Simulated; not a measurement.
# CrAgO2 (R-3m): equation of state

One table from this session's results is given with a row withheld; the runs are named, their logs left out.

Method: DFT r²SCAN, scalar-relativistic, plane waves, PAW.

2 further runs of the same task are left out: 2 that didn't finish.

## Starting point

Symmetry: R-3m, No. 166, trigonal system. The conventional cell has a = 2.990 Å, b = 2.990 Å, c = 18.552 Å, α = 90.00°, β = 90.00°, γ = 120.00°. Cr (site symmetry -3m) is surrounded by 6 O at 1.99 Å. Ag (site symmetry -3m) is surrounded by 2 O at 2.10 Å. O (site symmetry 3m) is surrounded by 3 Cr at 1.99 Å and 1 Ag at 2.10 Å.

As a file:

```cif
data_structure
_symmetry_space_group_name_H-M 'R-3m:H'
_symmetry_Int_Tables_number 166
_cell_length_a 2.9895
_cell_length_b 2.9895
_cell_length_c 18.5524
_cell_angle_alpha 90.000
_cell_angle_beta 90.000
_cell_angle_gamma 120.000
_cell_volume 143.59
loop_
_atom_site_label
_atom_site_type_symbol
_atom_site_symmetry_multiplicity
_atom_site_Wyckoff_symbol
_atom_site_fract_x
_atom_site_fract_y
_atom_site_fract_z
_atom_site_occupancy
Cr1 Cr 3 b 0.66667 0.33333 0.83333 1
Ag1 Ag 3 a 0.00000 0.00000 0.00000 1
O1 O 6 c 0.33333 0.66667 0.77989 1
```

This cell comes from an earlier session at r²SCAN: 11.966 Å³/atom at 0.09 GPa, on a 14×14×14 mesh.

Volume factors to run: 0.980, 1.020, 0.960, 1.040, 1.070.

Set-up of the first run:

input.yaml reads:

```yaml
crystal:
  lattice:
    - [1.4847353841, 0.8572123737, 6.1426135417]
    - [-1.4847353841, 0.8572123737, 6.1426135417]
    - [0.0, -1.7144247474, 6.1426135417]
  atoms:
    - { symbol: Cr, position: [0.5, 0.5, 0.5], spin: 2.68 }
    - { symbol: Ag, position: [0.0, 0.0, 0.0] }
    - { symbol: O, position: [0.1132192977, 0.1132192977, 0.1132192977] }
    - { symbol: O, position: [0.8867807023, 0.8867807023, 0.8867807023] }
basis:
  ecutwfc: 500
  ecutrho_ratio: 4
kpoints:
  mp_grid: { grid: [14, 14, 14] }
hamiltonian:
  xc: r2scan
scf:
  occupations: { method: gaussian, width: 0.05 }
output:
  forces: true
  stress: true
  eigenvalues: true
  populations: true
magnetization:
  spin_polarized: true
relax:
  f_tol: 0.01
  max_steps: 40
  cell: { stress_tol: 0.1, fix: [volume] }
```

Command:

```console
$ dft run input.yaml --threads 4 --pin off --max-ram 7168MiB --backend cpu --events-out ev --progress --plain --runs-dir out
```

Steps of the session up to this table: Volume × 0.980; At 1.020 of the relaxed volume; Scaling the volume by 0.960; At 1.040 of the relaxed volume; At 1.070 of the relaxed volume.

One of the session's tables, all rows but one given; the rest of the session is left out.

It belongs to the step «Energy and pressure against volume». 

```
volume (Å³/atom)  energy (meV/atom)  pressure (GPa)  gap (eV)  moment of atom 1 (μB)
          11.488              10.56            7.24      1.22                   2.41
          11.727               2.61            3.47      1.24                   2.42
          11.966               0.00            0.09      1.25                   2.44
          12.206               2.18           -2.96      1.26                   2.46
          12.445                  ?               ?         ?                      ?
          12.804              25.51           -9.26      1.26                   2.50
```

Estimate the missing values for volume (Å³/atom) = 12.445.

Worked estimate for «energy (meV/atom)». A straight line through the neighbours (12.206, 2.18) and (12.804, 25.51) gives 2.18 + (25.51 − 2.18) × (12.445 − 12.206) / (12.804 − 12.206) = 11.50; a parabola fitted to 3 rows on both sides gives 8.44.

**Answer.** energy (meV/atom): 8.66; pressure (GPa): -5.68; gap (eV): 1.26; moment of atom 1 (μB): 2.47. In «energy (meV/atom)» the line misses by +2.84 and the parabola by -0.22.

To keep in mind: Warnings in the runs' records: stability check not made.

Time and hardware: 6 of the runs behind this (inputs of 4 atoms) took 69 s to 2.2 min of wall time each (median 97 s), on 4 threads of Intel Xeon Platinum 8375C (Ice Lake). The hosts were shared, so the times are rough. The program was a development build.
